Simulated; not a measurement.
NiPt: single point with PBEsol

The system is NiPt.

```
Pt Ni
1.0
     2.70994    0.00000    0.00000
     0.00000    2.70994    0.00000
     0.00000    0.00000    3.57832
Pt Ni
1 1
Direct
  0.00000 0.00000 0.00000
  0.50000 0.50000 0.50000
```

The cell comes from a database or a generator and needn't be the stable form of this composition.

```json
{
  "Program": "unnamed code",
  "Task": "single point",
  "Functional": "PBEsol",
  "Potentials or basis": "built-in PAW",
  "Cutoff": "420 eV (not typed: the program's choice for these potentials)",
  "k mesh": "8 × 8 × 6",
  "Occupations": "fermi-dirac, width 0.05 eV",
  "Spin": "collinear spin, ferromagnetic start",
  "Starting moments": "[0.0, 1.0] μB",
  "Fixed moment": "1 μB"
}
```

```
Pressure        : -5.7 GPa
Net moment      : 1.00 μB per cell
Absolute moment : 1.07 μB per cell
Site moments    : Pt +0.32; Ni +0.71 μB
```

Stress tensor (GPa, compression positive):
```
-5.70  0.00  0.00
 0.00 -5.70  0.00
 0.00  0.00 -5.54
```

Run time: 3.7 s on 2 threads of Arm Neoverse V1, on a shared host, peak memory 0.33 GiB.

Caveat: the total moment is fixed, so each spin has its own Fermi level; the PAW data sets come from PBE, with cores solved anew for the run's functional, which leaves a small shift of forces and pressure; the thresholds are loose for stress. The run has no spin-orbit coupling, so splittings on Pt are missing.
